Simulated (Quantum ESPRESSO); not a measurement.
Here is a Quantum ESPRESSO 7.5 calculation.

The input pw.in:

```
&CONTROL
  calculation = 'scf'
  prefix = 'pwscf'
  outdir = './tmp'
  pseudo_dir = './pseudo'
  tprnfor = .true.
  tstress = .true.
  disk_io = 'nowf'
/
&SYSTEM
  ibrav = 0
  nat = 4
  ntyp = 2
  ecutwfc = 84
  nbnd = 24
  input_dft = 'pbesol'
  occupations = 'smearing'
  smearing = 'fd'
  degauss = 0.01469973
  vdw_corr = 'grimme-d3'
  dftd3_version = 4
  tot_charge = -0.1
/
&ELECTRONS
  conv_thr = 8d-10
  electron_maxstep = 120
  mixing_beta = 0.5
  mixing_mode = 'TF'
/
ATOMIC_SPECIES
Ti    47.8670 Ti.upf
Si    28.0850 Si.upf
CELL_PARAMETERS angstrom
  -3.6323560000    0.0000000000    0.0000000000
   0.0000000000    0.0000000000    3.8039340000
   0.0000000000    4.2352480000    0.0000000000
ATOMIC_POSITIONS crystal
Ti     0.0326305300    0.9028211500    0.5227720900
Ti     0.5326305300    0.9028211500    0.0227720900
Si     0.4673694700    0.5971788500    0.4772279100
Si     0.9673694700    0.5971788500    0.9772279100
K_POINTS automatic
7 7 6 0 0 0
```

Potentials or basis: PseudoDojo 0.4.1 SR LDA standard.

Run with:

```sh
$ OMP_NUM_THREADS=1 pw.x -in pw.in > pw.out
```

Q: What does it give for the pressure?

A: 37.9 GPa.

Q: What does it give for the largest force?

A: 9.696 eV/Å.

Q: What does it give for the band gap on the k mesh?

A: None (metal or under the smearing width).

Forces in eV/Å, atoms in the order of the input:
```
Ti   5.053 -1.100  8.202
Ti   5.053 -1.100  8.202
Si  -5.053  1.100 -8.202
Si  -5.053  1.100 -8.202
```

Caveat: the cell carries a net charge on a neutralising background, which shifts energy and pressure; the potentials were made for another functional, which shifts forces and pressure; the pressure on the cell as given is tens of GPa; pairwise dispersion overbinds metals, which lowers pressure and volume.

Timing: the PBEsol+D3(BJ) single point behind this (4 atoms in its input) took 5.2 min on one thread of Intel Xeon Platinum 8488C (Sapphire Rapids). The host was shared, so the time is rough.
